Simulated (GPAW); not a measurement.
Runs of GPAW 26.7.0 on GeSe. Symmetry: Pnma, No. 62, orthorhombic system. The conventional cell has a = 10.790 Å, b = 3.820 Å, c = 4.380 Å, α = 90.00°, β = 90.00°, γ = 90.00°. Se (site symmetry m) has 3 Ge at 2.54 to 2.58 Å as nearest neighbours. Ge (site symmetry m) has 3 Se at 2.54 to 2.58 Å as nearest neighbours. 

```csv
task,level,potentials or basis,spin,cell,k mesh,cutoff (eV),maxiter,optimizer,fmax,max steps,convergence,other keys,mesh quality,gap on the mesh (eV),pressure (GPa),largest force (eV/Å)
relaxation of cell and atoms,revPBE+D3,"the program's PAW data sets (release 1.2.1) made for this functional, pw",off,relaxed,2 × 4 × 4,600,150,BFGS,0.05 eV/Å,60,-,-,coarse,(b),0.0,0.05
single point,PBE,"GPAW PAW data sets (gpaw-data 1.2.1), pw",off,as given,2 × 4 × 3,600,60,-,-,-,-,"several, not listed",coarse,0.62,3.3,0.36
single point,PBE,"GPAW PAW data sets (gpaw-data 1.2.1), pw",off,as given,2 × 6 × 5,500,120,-,-,-,default,-,not flagged,0.72,3.2,0.24
band structure,PBE,"JTH PAW 2.0, PBE, pw",off,as given,2 × 4 × 4,600,150,-,-,-,-,-,coarse,(a),3.6,0.22
band structure,C09-vdW,"GPAW PAW data sets (gpaw-data 1.2.1), pw","SOC, no magnetisation",as given,2 × 4 × 4,600,150,-,-,-,-,-,coarse,0.67,-,0.29
```

Alike in all rows: smearing fermi-dirac 0.05 eV.

Task: Estimate the missing entries.

Result: (a) 0.73; (b) 1.03.

Caveats: some runs use coarse meshes; an odd mesh through Γ misses points on the zone boundary, where band edges often lie (some runs); the real-space grid changes only in steps as the cell moves (some runs); the cutoff is short for stress and forces, so pressures can be off by a GPa or more (some runs); the program truncates these outside data sets (some runs); spin-orbit coupling was added after a scalar SCF, so levels and gaps hold it while energy, forces, pressure and moments don't (some runs); this program's spin-orbit splittings come out too wide for heavy elements (some runs); the PAW data sets were made with another functional, which shifts forces and pressure a little (some runs).

A k mesh can miss the band edges, and rows without SOC leave out spin-orbit coupling on Ge, Se.

The runs don't all hold the same shells in valence.

Wall time of the runs with 8 atoms in the input: PBE single point (2 runs), 46 to 96 s each; C09-vdW band structure, 4.5 min; PBE band structure, 5.6 min; revPBE+D3 cell relaxation, 17 min. They ran on one thread of various Arm Neoverse and Intel Xeon processors. Each time covers all that its run computed. The hosts were shared, so the times are rough.
